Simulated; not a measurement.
# NbIr: a relaxation

Wanted: a converged relaxation for NbIr, and a check of what comes out. The structure is shown as the input types it.

Method: DFT, PBE, all-electron LAPW, scalar-relativistic.

### Step 1. Starting point

Symmetry: P4/mmm, No. 123, tetragonal system. The conventional cell has a = 2.888 Å, b = 2.888 Å, c = 3.912 Å, α = 90.00°, β = 90.00°, γ = 90.00°. Around Nb (site symmetry 4/mmm) lie 8 Ir at 2.83 Å and 4 Nb at 2.89 Å. Ir (site symmetry 4/mmm) has 8 Nb at 2.83 Å and 4 Ir at 2.89 Å as nearest neighbours.

Structure file:

```xyz
2
Lattice="2.8879 0.0000 0.0000 0.0000 2.8879 0.0000 0.0000 0.0000 3.9118" Properties=species:S:1:pos:R:3 pbc="T T T"
Nb    1.4439    1.4439    1.9559
Ir    0.0000    0.0000    0.0000
```

### Step 2. Running it

File input.yaml:

```yaml
crystal:
  lattice:
    - [2.8878563079, 0.0, 0.0]
    - [0.0, 2.8878563079, 0.0]
    - [0.0, 0.0, 3.9118084582]
  atoms:
    - { symbol: Nb, position: [0.5, 0.5, 0.5] }
    - { symbol: Ir, position: [0.0, 0.0, 0.0] }
kpoints:
  mp_grid: { grid: [1, 1, 1] }
scf:
  occupations: { method: fermi_dirac, width: 0.05 }
  max_iter: 60
hamiltonian:
  xc: pbe
  pseudopotentials: { kind: all_electron, lapw: { basis_error: 0.001 } }
output:
  forces: true
  stress: true
relax:
  f_tol: 0.005
  max_steps: 80
  cell: {}
```

On the command line:

```sh
$ dft run input.yaml --threads 1 --pin off --max-ram 2048MiB --backend cpu --events-out ev --progress --plain --runs-dir out
```

Q: Will this input give a usable result? If not, why, and what should change?

The run converged and reported no error. Convergence says nothing about whether the input makes sense.

The suspect setting: kpoints.mp_grid.grid is [1, 1, 1]. One k-point can't sample the Brillouin zone of so small a cell.

To check: set kpoints.mp_grid.grid to [12, 12, 9].

Time and hardware: of two timed runs behind this (inputs of 2 atoms), the shorter took 13 s of wall time and the longer 2.5 min, on one thread of Intel Xeon Platinum 8488C (Sapphire Rapids). The hosts were shared with other jobs. The program was a development build.
